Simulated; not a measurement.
# Two inputs for H₈N₂O

Cell: a computed structure from the Materials Project (it need not be an observed phase), taken as it stands.

Space group Pc (No. 7); a = 4.4288, b = 9.0558, c = 10.7323 Å, β = 110.72°.

```
site  Wyckoff  site symmetry       x       y       z
  H1       2a              1  0.0377  0.0578  0.5398
  H2       2a              1  0.1457  0.1692  0.7401
  H3       2a              1  0.0919  0.9118  0.6251
  H4       2a              1  0.1365  0.8657  0.3908
  H5       2a              1  0.8064  0.1366  0.7593
  H6       2a              1  0.6266  0.8028  0.6291
  H7       2a              1  0.4890  0.0636  0.4630
  H8       2a              1  0.5733  0.9104  0.8267
  H9       2a              1  0.5566  0.7712  0.9210
 H10       2a              1  0.4839  0.6143  0.0269
 H11       2a              1  0.3983  0.4358  0.6550
 H12       2a              1  0.5055  0.3795  0.8617
 H13       2a              1  0.8384  0.3248  0.0871
 H14       2a              1  0.8987  0.7076  0.7458
 H15       2a              1  0.1118  0.5672  0.0070
 H16       2a              1  0.8413  0.3486  0.8469
 N33       2a              1  0.6338  0.8780  0.9240
 N34       2a              1  0.3093  0.3764  0.5684
 N37       2a              1  0.0224  0.8096  0.3034
 N38       2a              1  0.8524  0.2428  0.1552
 O41       2a              1  0.2135  0.9925  0.5988
 O42       2a              1  0.7174  0.4237  0.8802
```

One atom of each set is listed.

Reference run. The numbers come from a DFT calculation (PBE, plane waves and PAW, scalar-relativistic, 420 eV cutoff, Γ-centred 6×3×3 k-points, Fermi–Dirac smearing 0.02 eV).

(1) The input is changed as follows: `scf.initial_density.chi_scale`: not typed → 0.0; `basis.ecutwfc`: not typed → 14.7 Ry. What happens to V_zz (10²¹ V/m²) and η?

## Answers

(1) 

| site | V_zz reference | η reference | V_zz changed | η changed |
| --- | --- | --- | --- | --- |
| H1 | 2.84 | 0.11 | 2.32 | 0.13 |
| H2 | 3.28 | 0.13 | 2.94 | 0.14 |
| H3 | 2.78 | 0.14 | 2.28 | 0.19 |
| H9 | 3.67 | 0.11 | 3.38 | 0.11 |
| H12 | 4.17 | 0.09 | 3.81 | 0.11 |
| H16 | 2.48 | 0.18 | 1.96 | 0.22 |
| N33 | -7.40 | 0.05 | -5.15 | 0.05 |
| N34 | -7.98 | 0.09 | -5.51 | 0.10 |
| N37 | -6.83 | 0.10 | -4.75 | 0.11 |
| N38 | -7.36 | 0.08 | -5.12 | 0.09 |
| O41 | -11.76 | 0.88 | -8.45 | 0.85 |
| O42 | -13.74 | 0.93 | -9.94 | 0.90 |

The largest change of V_zz is on O42, from -13.74 to -9.94. In per cent, |V_zz| changes by -21 to -8 on H, -31 to -30 on N, -28 on O (all sites that start above 0.5). The table leaves out 10 of the 22 sites, with |V_zz| up to 3.66; their tensors move by 0.34 at most along any direction. The statements above cover all sites. At these positions the changed run has forces up to 1.2 eV/Å, so its atoms aren't at their own equilibrium. SCF iterations: 8 and 10. New warnings: cutoff below recommended. In the changed run the cutoff of 200 eV lies below the one recommended for these PAW files, so its values aren't converged ones.

On the reference run: The lattice is static: at room temperature NH₃ and water may turn and average the couplings of their hydrogen.

Of two timed runs behind this (inputs of 44 atoms), the shorter took 45 s of wall time and the longer 85 s, on one thread of Intel Xeon Platinum 8259CL (Skylake/Cascade Lake). Launch command: `dft run input.yaml --threads 1 --pin off --max-ram 2560MiB --backend cpu --events-out ev --progress --plain --runs-dir out`. The hosts were shared with other jobs. The program was a development build.
